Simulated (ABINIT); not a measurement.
A calculation with ABINIT 10.8.3 (patched build) of TbN (ASE script, structure typed inline):

The input run.py:

```python
import json, os
import numpy as np
from ase.units import GPa
from ase.calculators.abinit import Abinit, AbinitProfile
from ase import Atoms

atoms = Atoms(['Tb', 'N'],
              cell=[[0.0, 2.4665, 2.4665], [2.4665, 0.0, 2.4665], [2.4665, 2.4665, 0.0]],
              scaled_positions=[[0.0, 0.0, 0.0], [0.5, 0.5, 0.5]],
              pbc=True)
atoms.set_initial_magnetic_moments([6.0, 0.0])

profile = AbinitProfile(command='abinit', pp_paths=[os.path.abspath('pseudos')])
params = dict(
    pps='pawxml', xc='PBE',
    ecut=707.496,
    pawecutdg=1306.1465,
    kptopt=1,
    ngkpt=[9, 9, 9],
    nshiftk=1,
    shiftk=[0.0, 0.0, 0.0],
    ixc=11,
    nband=21,
    occopt=3,
    tsmear=0.05,
    nstep=100,
    tolvrs=1e-09,
    prtwf=0,
    prtden=0,
)

atoms.calc = Abinit(profile=profile, directory='run', **params)
energy = atoms.get_potential_energy()
forces = atoms.get_forces()
stress = atoms.get_stress()
print(f'energy {energy:.6f} eV')
print('forces (eV/A)')
print(np.round(forces, 5))
print('stress (GPa, Voigt, tension positive)', np.round(stress / GPa, 4))
json.dump(dict(energy=energy, forces=forces.tolist(), stress=stress.tolist(), cell=atoms.cell.tolist(), frac=atoms.get_scaled_positions(wrap=False).tolist()), open('results.json', 'w'))
```

Potentials or basis: JTH PAW PBE v2.0.

Launch:

```sh
$ python run.py
```

Problem. Write the same calculation in another form: native input, structure typed inline.

Solution. As run:

run.abi

```
pp_dirpath "./"
pseudos "Tb.GGA_PBE-JTH.xml, N.GGA_PBE-JTH.xml"

acell 6.59166283 6.59166283 6.59166283
rprim
     0.0000000000     0.7071067812     0.7071067812
     0.7071067812     0.0000000000     0.7071067812
     0.7071067812     0.7071067812     0.0000000000
ntypat 2
znucl 65 7
natom 2
typat 1 2
xcart
     0.0000000000     0.0000000000     0.0000000000
     2.4665000000     2.4665000000     2.4665000000 Angstrom

ecut 26.0
pawecutdg 48.0

kptopt 1
ngkpt 9 9 9
nshiftk 1
shiftk 0.0 0.0 0.0

ixc 11

nband 21
occopt 3
tsmear 0.00183747

nsppol 2
spinat
     0.0000000000     0.0000000000     6.0000000000
     0.0000000000     0.0000000000     0.0000000000

nstep 100
tolvrs 1.0e-9

iomode 3
prtwf 0
prtden 0
prteig 0
prtebands 0
enunit 1
```

Potentials or basis: JTH PAW PBE v2.0.

Command:

```console
$ abinit run.abi > log 2>&1
```

Both were run:

|  | ASE script, structure typed inline | native input, structure typed inline |
| --- | --- | --- |
| Pressure | 1.0 GPa | 0.6 GPa |
| Band gap on the k mesh | none (metal or under the smearing width) | none (metal or under the smearing width) |
| Net moment | -0.13 μB per cell | -0.96 μB per cell |
| Site moments | Tb -0.18; N +0.04 μB | Tb -0.96; N +0.02 μB |
| Valence electrons inside the program's atomic spheres | Tb 16.61; N 2.50 | Tb 16.64; N 2.50 |

The two forms don't agree: their energies differ by 29 meV/atom, so a default or the state reached differs between them.

Caveat: the magnetic or orbital state may not be the lowest; spin-orbit coupling is left out, which moves the levels of the heavy elements; the moment fell far below its start of 6 μB, so a state of higher moment may lie lower in energy; without U or exact exchange the f levels are misplaced, which can close gaps and shift moments and volumes.

Cost: of two timed runs behind this (PBE single point; inputs of 2 atoms), the shorter needed 3.8 min of wall time and the longer 4 min, on one thread of Arm Neoverse V1. The hosts were shared with other jobs.
